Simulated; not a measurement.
BaO2 (I4/mmm) from a database structure, relaxed with r2SCAN, was run under altered settings. All numbers are computed, without spin polarisation but where a row says otherwise.

```
CELL_PARAMETERS angstrom
-1.90521 1.90521 3.42808
1.90521 -1.90521 3.42808
1.90521 1.90521 -3.42808
ATOMIC_POSITIONS crystal
Ba 0.00000 0.00000 0.00000
O 0.39205 0.39205 0.00000
O 0.60795 0.60795 0.00000
```

The base run's other keys:
```yaml
kpoints:
  mp_grid: { grid: [4, 4, 4] }
hamiltonian:
  xc: hse06
scf:
  occupations: { method: fixed }
  n_extra_bands: 4
```

It takes 14 iterations with 983 plane waves at 420 eV and 13 k points, and leaves a mean stress of -0.87 GPa. The gap over this mesh is 3.816 eV. It ran on 4 threads of Arm Neoverse N1, with other jobs on the host.

Outcomes, with energy and stress as changes against the base:
```csv
setting,outcome,ΔF (meV/atom),Δ mean stress (GPa),gap on the mesh (eV),iterations,wall time
"PBE hybrid, exx coeff 0.75, omega 0.5 1/Å",converged,–,-4.0,5.062,24,16 s
"PBE hybrid, exx coeff 0.5, omega 0.3 1/Å",converged,–,-2.4,4.931,18,13 s
"PBE hybrid, exx coeff 0.4, omega 0.5 1/Å",converged,–,-1.0,3.698,15,13 s
scf.occupations: methfessel_paxton 0.001,converged,0.0,0.0,3.816,14,13 s
```
A dash marks a value that wasn't obtained or can't be compared. Stress is positive in compression. The base took 12 s.

- PBE hybrid, exx coeff 0.75, omega 0.5 1/Å. That is 75 % exact exchange, screened with ω = 0.5 1/Å, against HSE06's 25 % screened at 0.208 1/Å. The mean stress moves by -4.0 GPa and the gap on the mesh by +1.246 eV (to 5.062). Totals of different functionals aren't comparable.
- PBE hybrid, exx coeff 0.5, omega 0.3 1/Å. That is 50 % exact exchange, screened with ω = 0.3 1/Å, against HSE06's 25 % screened at 0.208 1/Å. The mean stress moves by -2.4 GPa and the gap on the mesh by +1.115 eV (to 4.931). Totals of different functionals aren't comparable.
- PBE hybrid, exx coeff 0.4, omega 0.5 1/Å. That is 40 % exact exchange, screened with ω = 0.5 1/Å, against HSE06's 25 % screened at 0.208 1/Å. The mean stress moves by -1.0 GPa and the gap on the mesh by -0.118 eV (to 3.698). Totals of different functionals aren't comparable.

Within 1 meV an atom, 0.1 GPa and 0.005 eV of the base stay: scf.occupations: methfessel_paxton 0.001.

Spin-orbit coupling is left out.

The program warns that its thresholds are loose for a hybrid's stress.

The meshes of the hybrids are coarse, so their gaps aren't converged to the digits shown.
